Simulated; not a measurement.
**HgF₂ (Fm-3m) under several functionals**

Plane-wave DFT with scalar-relativistic PAW potentials. The same structure was relaxed (cell and atoms, symmetry kept) in separate runs at each level. No spin polarisation.

**Question.** How do the levels LDA, PBE, PBE+D3(BJ), PBEsol, r2SCAN compare?

**Answer.**
```csv
level,cutoff (eV),k mesh,V (Å³/atom),a (Å),gap (eV)
LDA,420,8×8×8,13.516,5.454,0.69
PBEsol,420,8×8×8,14.160,5.539,0.80
r2SCAN,500,8×8×8,14.226,5.547,1.50
PBE+D3(BJ),420,8×8×8,14.691,5.607,0.94
PBE,420,8×8×8,14.982,5.644,0.93
```

The usual order of volumes, LDA < PBEsol < PBE, holds here (13.516, 14.160, 14.982 Å³/atom). As a rule LDA overbinds; PBEsol, built on the gradient expansion of slowly varying densities, lies between LDA and PBE; PBE's stronger gradient term for exchange weakens bonds. Adding D3 to PBE changes the volume by -1.9 %; the term is attractive, so it pulls cells in. In ionic crystals its C6 for cations, set by coordination number and not by charge, is often too large, so it can pull in too far. r2SCAN lies 5.1 % under PBE in volume. Each gap belongs to its own cell, so it mixes the functional's effect with that of the volume; gaps are the least found on the k mesh or on a band path.

Spin-orbit coupling is left out, which matters for the bands of heavy elements.

Wall-clock times with 3 atoms in the input: PBEsol cell relaxation, 3 s on one thread; r2SCAN cell relaxation, 12 s on 2 threads; PBE cell relaxation, 16 s on one thread; PBE+D3(BJ) cell relaxation, 17 s on one thread; LDA cell relaxation, 17 s on one thread. They ran on various Arm Neoverse and Intel Xeon processors. Each time covers all that its run computed. The hosts were shared with other jobs. The program was a development build.
